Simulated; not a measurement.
AlN with Ge replacing Al: field gradients at two levels of theory

Cell: a supercell of AlN (wurtzite type, P6_3mc) built from a structure deposited in the COD, with the ions relaxed around the defect (PBE).

```cif
data_structure
_symmetry_space_group_name_H-M 'P 1'
_symmetry_Int_Tables_number 1
_cell_length_a 9.3390
_cell_length_b 6.2260
_cell_length_c 9.9620
_cell_angle_alpha 90.000
_cell_angle_beta 90.000
_cell_angle_gamma 120.000
_cell_volume 501.63
loop_
_atom_site_label
_atom_site_type_symbol
_atom_site_fract_x
_atom_site_fract_y
_atom_site_fract_z
_atom_site_occupancy
Ge1 Ge 0.11239 0.33493 0.00003 1
Al2 Al 0.11108 0.33325 0.49885 1
Al3 Al 0.11111 0.83370 0.99978 1
Al4 Al 0.10974 0.83223 0.49954 1
Al5 Al 0.44557 0.33154 0.99955 1
Al6 Al 0.44550 0.33365 0.49961 1
Al7 Al 0.44756 0.83839 0.99923 1
Al8 Al 0.44591 0.83469 0.49947 1
Al9 Al 0.77765 0.33498 0.99991 1
Al10 Al 0.77707 0.33408 0.49978 1
Al11 Al 0.77471 0.82915 0.99928 1
Al12 Al 0.77664 0.83103 0.49985 1
Al13 Al 0.22334 0.16487 0.25325 1
Al14 Al 0.22327 0.16437 0.74591 1
Al15 Al 0.22339 0.66970 0.25296 1
Al16 Al 0.22356 0.67116 0.74578 1
Al17 Al 0.55579 0.16685 0.24920 1
Al18 Al 0.55537 0.16643 0.75016 1
Al19 Al 0.55477 0.66581 0.24908 1
Al20 Al 0.55556 0.66666 0.74947 1
Al21 Al 0.88602 0.16407 0.25342 1
Al22 Al 0.88719 0.16547 0.74593 1
Al23 Al 0.88882 0.66678 0.24923 1
Al24 Al 0.88832 0.66610 0.74925 1
N25 N 0.11042 0.33236 0.20300 1
N26 N 0.11154 0.33390 0.69091 1
N27 N 0.11158 0.83358 0.19064 1
N28 N 0.10845 0.83144 0.68853 1
N29 N 0.44367 0.33229 0.19039 1
N30 N 0.44587 0.33454 0.68963 1
N31 N 0.44391 0.83311 0.19020 1
N32 N 0.44622 0.83442 0.68951 1
N33 N 0.77838 0.33320 0.19057 1
N34 N 0.77714 0.33429 0.68988 1
N35 N 0.77740 0.83337 0.19009 1
N36 N 0.77721 0.83138 0.69011 1
N37 N 0.22297 0.16563 0.44287 1
N38 N 0.22675 0.15876 0.93615 1
N39 N 0.22314 0.66875 0.44272 1
N40 N 0.22842 0.68473 0.93573 1
N41 N 0.55586 0.16701 0.43949 1
N42 N 0.55853 0.17016 0.94089 1
N43 N 0.55524 0.66610 0.43946 1
N44 N 0.55313 0.66351 0.94067 1
N45 N 0.88696 0.16493 0.44335 1
N46 N 0.87895 0.15856 0.93656 1
N47 N 0.88836 0.66638 0.43928 1
N48 N 0.88956 0.66770 0.94086 1
```

Atoms are numbered from 1 in the order listed; like atoms form one site, named after its first atom.

First run. The numbers come from a DFT calculation (PBE, plane waves and PAW, scalar-relativistic, collinear spin, 420 eV cutoff, Γ-centred 3×4×2 k-points, Fermi–Dirac smearing 0.01 eV). Start moments as typed (μB): 1 on each Ge, none on the rest.

| site | atom | V_zz (10²¹ V/m²) | η | m (μB) |
| --- | --- | --- | --- | --- |
| Ge | 1 | 2.14 | 0.29 | 0.00 |
| Al9 | 9 | 0.56 | 0.80 | 0.00 |
| N25 | 25 | 2.63 | 0.02 | 0.00 |
| N28 | 28 | -0.30 | 0.37 | 0.00 |
| N32 | 32 | -0.17 | 0.31 | 0.00 |
| N36 | 36 | 0.077 | 0.88 | 0.00 |
| N37 | 37 | -0.28 | 0.31 | 0.00 |
| N38 | 38 | 3.07 | 0.08 | 0.00 |
| N39 | 39 | -0.27 | 0.28 | 0.00 |
| N40 | 40 | 2.98 | 0.05 | 0.00 |
| N42 | 42 | -0.39 | 0.32 | 0.00 |
| N45 | 45 | -0.26 | 0.44 | 0.00 |
| N46 | 46 | 2.89 | 0.02 | 0.00 |
| N48 | 48 | 0.14 | 0.77 | 0.00 |

Second run. The same atoms and settings, except that the functional is r2SCAN and the cutoff is 500 eV.

(1) What does the second run give?

## Answers

(1) 

```
site  atom    V_zz     η  change of V_zz  m (μB)
  Ge     1    2.23  0.27           +0.09    0.07
 Al9     9    0.56  0.69            0.00    0.00
 N25    25    2.59  0.02           -0.04    0.06
 N28    28   -0.34  0.35           -0.04    0.00
 N32    32   -0.19  0.23           -0.02    0.00
 N36    36  -0.088  0.74               –    0.00
 N37    37   -0.31  0.25           -0.03    0.00
 N38    38    3.11  0.07           +0.04    0.05
 N39    39   -0.30  0.24           -0.03    0.00
 N40    40    3.00  0.05           +0.02    0.06
 N42    42   -0.49  0.21           -0.10    0.01
 N45    45   -0.29  0.35           -0.03    0.00
 N46    46    2.88  0.02           -0.01    0.05
 N48    48    0.14  0.61            0.00    0.00
```

The largest change of V_zz along a kept axis is on N42, from -0.39 to -0.49. In per cent, |V_zz| changes by +4 on Ge, -1 to +1 on N (all sites that start above 2). Where |V_zz| stays above 0.1 and the axes keep their order, η moves most on N48, from 0.77 to 0.61. On N36 the largest principal value lies along another axis in the second run, so the two V_zz can't be compared directly. The table leaves out 34 of the 48 sites, with |V_zz| up to 0.90; their tensors move by 0.03 at most along any direction. The statements above cover all sites. The absolute magnetisation of the cell goes from 0.0 to 0.6 μB.

The defect repeats with the cell of 48 atoms, so it feels its images: sites between two images don't show the values beside a lone defect, and zeros or small values of η there can come from the images' arrangement. Al and N carry a gradient in the pure host already, so the values there aren't the defect's effect alone. The defect cell has no gap above 0.1 eV on its mesh, so the values can hang on the smearing and the k-mesh.
For the first run: The cell keeps the host's lattice, where the PBE pressure is 6 GPa. The start moments die out, and the run ends without spin.
For the second run: The program didn't check the stability of this electronic state in full, so a lower one may lie near. With these PAW files V_zz is typically within 2 to 3 % of all-electron values, but misses above 10 % occur on Al. The run lost most of its start moments on Ge; a state with other moments may lie lower.

Time and hardware: of two timed runs behind this (inputs of 48 atoms), the shorter took 7.3 min of wall time and the longer 7.8 min, on 4 threads of Arm Neoverse V2. Launch command: `dft run input.yaml --threads 4 --pin off --max-ram 8192MiB --backend cpu --events-out ev --progress --plain --runs-dir out`. The machines were shared, so the times are rough. The program was a development build.
